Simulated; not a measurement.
## LiH₂ClO: what a change does to the field gradients

Base: a structure deposited in the COD, its atoms then relaxed with PBE in this cell.

```
CELL_PARAMETERS angstrom
3.79175 -3.84035 0.00000
3.79175 3.84035 0.00000
0.00000 0.00000 7.62350
ATOMIC_POSITIONS crystal
Li 0.67914 0.32086 0.25000
Li 0.32086 0.67914 0.75000
Li 0.00000 0.00000 0.50000
Li 0.00000 0.00000 0.00000
H 0.78471 0.41776 0.57155
H 0.21529 0.58224 0.07155
H 0.41776 0.78471 0.42845
H 0.58224 0.21529 0.92845
H 0.21529 0.58224 0.42845
H 0.78471 0.41776 0.92845
H 0.58224 0.21529 0.57155
H 0.41776 0.78471 0.07155
Cl 0.21076 0.26846 0.25000
Cl 0.78924 0.73154 0.75000
Cl 0.26846 0.21076 0.75000
Cl 0.73154 0.78924 0.25000
O 0.73378 0.26622 0.50720
O 0.26622 0.73378 0.00720
O 0.26622 0.73378 0.49280
O 0.73378 0.26622 0.99280
```

Atoms are numbered from 1 in the order listed; like atoms form one site, named after its first atom.

The numbers come from a DFT calculation (PBE, plane waves and PAW, scalar-relativistic, 420 eV cutoff, Γ-centred 4×4×3 k-points, Fermi–Dirac smearing 0.02 eV).

(1) Variant: xy engineering shear strain of +2 %, ions at fixed fractional positions. What happens to the gradients (10²¹ V/m²)?

Results:

(1) 

```
site           atoms  V_zz base  η base  V_zz variant  η variant
 Li1            1, 2      -0.23    0.12         -0.23       0.15
 Li3            3, 4      -0.20    0.12         -0.20       0.14
  H5     5, 6, 9, 10       3.40    0.13          3.25       0.13
  H7    7, 8, 11, 12       3.40    0.13          3.55       0.12
Cl13          13, 14      -1.11    0.71         -1.08       0.91
Cl15          15, 16      -1.11    0.71         -1.15       0.53
   O  17, 18, 19, 20     -13.40    0.75        -13.40       0.75
```

The largest change of V_zz is on H7, from 3.40 to 3.55. The whole tensor moves most on O, by 0.37 along its most changed direction. In per cent, |V_zz| changes by -4 to +5 on H, -2 to +4 on Cl, 0 on O (all sites that start above 0.5). Where |V_zz| stays above 0.1, η moves most on Cl13, from 0.71 to 0.91. The number of symmetry-distinct sites goes from 5 to 7.

With these PAW files V_zz is typically within 2 to 3 % of all-electron values, but misses above 10 % occur on Li. The lattice is static: at room temperature water may turn and average the couplings of its hydrogen.
For the variant: The atoms aren't relaxed in the changed cell (largest force 0.4 eV/Å).

Time and hardware: of two timed runs behind this (inputs of 20 atoms), the shorter took 13 s of wall time and the longer 39 s, on one thread of Intel Xeon Platinum 8488C (Sapphire Rapids). Launch command: `dft run input.yaml --threads 1 --pin off --max-ram 3072MiB --backend cpu --events-out ev --progress --plain --runs-dir out`. The hosts were shared with other jobs. The program was a development build.
